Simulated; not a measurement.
MnPt:

```xyz
2
Lattice="2.8300 0.0000 0.0000 0.0000 2.8300 0.0000 0.0000 0.0000 3.6600" Properties=species:S:1:pos:R:3 pbc="T T T"
Pt    1.4150    1.4150    1.8300
Mn    0.0000    0.0000    0.0000
```

```yaml
Program: an electronic-structure code
Task: relaxation of cell and atoms
Functional: PBEsol0
Potentials_or_basis: built-in PAW
Cutoff: "420 eV (not typed: the program's choice for these potentials)"
k_mesh: 5 × 5 × 4
Occupations: fermi-dirac, width 0.05 eV
Spin: collinear spin, ferromagnetic start
Starting_moments: "[0.0, 4.0] μB"
```

At the start: volume 14.66 Å³/atom.

Task: Where does the relaxation end?

Result: It ends after 6 steps and the volume is 14.71 Å³/atom (+0.4 %); space group P4/mmm (No. 123, to 0.05 Å); moment 4.50 μB per cell.

The path:
```
step  energy change (eV)  largest force (eV/Å)  volume (Å³)
   1              0.0000                0.0000        29.31
   2             -0.1159                0.0000        29.70
   3             -0.1232                0.0000        29.00
   4             -0.1270                0.0000        29.41
   5             -0.1270                0.0000        29.43
   6             -0.1269                0.0000        29.43
```

Final structure:
```cif
data_structure
_symmetry_space_group_name_H-M 'P 1'
_symmetry_Int_Tables_number 1
_cell_length_a 2.9419
_cell_length_b 2.9419
_cell_length_c 3.4000
_cell_angle_alpha 90.000
_cell_angle_beta 90.000
_cell_angle_gamma 90.000
_cell_volume 29.43
loop_
_atom_site_label
_atom_site_type_symbol
_atom_site_fract_x
_atom_site_fract_y
_atom_site_fract_z
_atom_site_occupancy
Pt1 Pt 0.50000 0.50000 0.50000 1
Mn1 Mn 0.00000 0.00000 0.00000 1
```

Caveat: the k mesh is coarse (spacing up to 0.44 Å⁻¹), so the values aren't converged, least of all with exact exchange; the magnetic or orbital state may not be the lowest; the plane-wave basis is chosen anew once the cell has moved, so the energies of steps on either side of that aren't comparable; the PAW data sets come from PBE, with cores solved anew for the run's functional, which leaves a small shift of forces and pressure.

Cost: the PBEsol0 cell relaxation behind this (2 atoms in its input) took 83 s of wall time on 2 threads of Intel Xeon 6975P-C (Granite Rapids), with a peak memory of 0.93 GiB. Command: `dft run input.yaml --threads 2 --pin off --max-ram 5632MiB --backend cpu --events-out ev --progress --plain --runs-dir out`. The host was shared, so the time is rough. The program was a development build.
